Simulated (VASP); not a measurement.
Wanted: the native input for a VASP 6.6.1 run.

```
Task                   : single point
Functional             : PBE
Potentials or basis    : VASP PAW PBE potentials, release 64 (As, Al)
Cutoff                 : 520 eV
k mesh                 : 8 × 8 × 8
Occupations            : fermi-dirac, width 0.05 eV
Spin                   : no spin polarisation
Further INCAR settings : ALGO = Normal; EDIFF = 1e-07; NBANDS = 11
```

The structure of AlAs lies in POSCAR:

```
AlAs
1.0
    0.0000000000      2.8304000000      2.8304000000
    2.8304000000      0.0000000000      2.8304000000
    2.8304000000      2.8304000000      0.0000000000
As Al
1 1
Direct
    0.7472910000      0.7518220000      0.7376560000
   -0.0028870000     -0.0117860000      0.0060310000
```

The cell isn't the ideal one: atoms moved at random, drawn with an rms of 0.05 Å.

These files were run (other wordings do the same):

INCAR

```
ALGO     = Normal         # electronic algorithm
EDIFF    = 1E-7           # SCF threshold, eV
ENCUT    = 520            # plane-wave cutoff, eV
GGA      = PE             # functional
ISIF     = 2              # what is computed and relaxed
ISMEAR   = -1             # smearing method
LASPH    = True           # aspherical terms in the spheres
LCHARG   = False          # write CHGCAR
LREAL    = False          # projectors in reciprocal space
LWAVE    = False          # write WAVECAR
NBANDS   = 11             # bands
NELM     = 60             # most SCF steps
PREC     = Accurate       # precision mode
SIGMA    = 0.05           # smearing width, eV
```

KPOINTS

```
k-points
0
Gamma
  8 8 8
```

Potentials or basis: VASP PAW PBE potentials, release 64 (As, Al).

The run is started by

```sh
$ cat potpaw_PBE.64/As/POTCAR potpaw_PBE.64/Al/POTCAR > POTCAR
$ mpirun -np 1 vasp_std > vasp.out
```

Results of the run:

The pressure is 2.9 GPa and the largest force is 0.665 eV/Å. The band gap on the k mesh is 1.26 eV, indirect (least direct gap 1.90 eV).

It took 93 s on 1 thread of Intel(R) Xeon(R) Platinum 8488C (Sapphire Rapids) (shared host), peak memory 0.27 GiB.
